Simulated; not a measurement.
Runs of the program on Br. It takes space group Cmce (No. 64, orthorhombic). The conventional cell has a = 6.726 Å, b = 4.645 Å, c = 8.702 Å, α = 90.00°, β = 90.00°, γ = 90.00°. Br (site symmetry m) is surrounded by 1 Br at 2.29 Å.

```csv
task,level,cell,points for each segment of the path,gap on the mesh (eV),pressure (GPa),relaxed volume (Å³/atom),largest force (eV/Å)
relaxation of cell and atoms,revPBE+D4,relaxed,-,(a),0.0,(b),0.01
relaxation of cell and atoms,LDA,relaxed,-,1.09,0.0,27.49,-
relaxation of cell and atoms,RPBE+D3(BJ),relaxed,-,1.07,0.0,(c),-
band structure,LDA,as given,14,1.75,-1.2,-,0.69
relaxation of cell and atoms,PBEsol+D3(BJ),relaxed,-,1.16,0.0,27.75,-
```

Alike in all rows: potentials or basis built-in PAW; no spin polarisation; k mesh 7 × 7 × 3; cutoff (eV) 420; smearing fermi-dirac 0.05 eV.

Task: Fill in the values left out.

Result: (a) 1.38; (b) 30.07; (c) 24.94.

Caveats: the PAW data sets come from PBE, with cores solved anew for the run's functional, which leaves a small shift of forces and pressure; odd divisions of the mesh miss points on the zone boundary, where band edges often lie, so the gap on the mesh can be too wide (some runs); the plane-wave basis is chosen anew once the cell has moved, so the energies of steps on either side of that aren't comparable (some runs); the volume moved by over 15 % (some runs); the volume moved by -12 % from the deposited cell, more than functionals usually miss (some runs); the volume moved by -19 % from the deposited cell, more than functionals usually miss (some runs); the volume moved by -27 % from the deposited cell, more than functionals usually miss (some runs).

A k mesh can miss the band edges, and the runs leave out spin-orbit coupling on Br.

Runs at the PBE level aren't shown here.

Wall times with 4 atoms in the input: LDA band structure, 3.7 s; LDA cell relaxation, 8.4 s; revPBE+D4 cell relaxation, 22 s; RPBE+D3(BJ) cell relaxation, 23 s; PBEsol+D3(BJ) cell relaxation, 28 s. They ran on 2 threads of Intel Xeon 6975P-C (Granite Rapids) or Intel Xeon Platinum 8259CL (Skylake/Cascade Lake). Launch command: `dft run input.yaml --threads 2 --pin off --max-ram 5632MiB --backend cpu --events-out ev --progress --plain --runs-dir out`. This isn't a like-for-like benchmark. The hosts were shared with other jobs. The program was a development build.
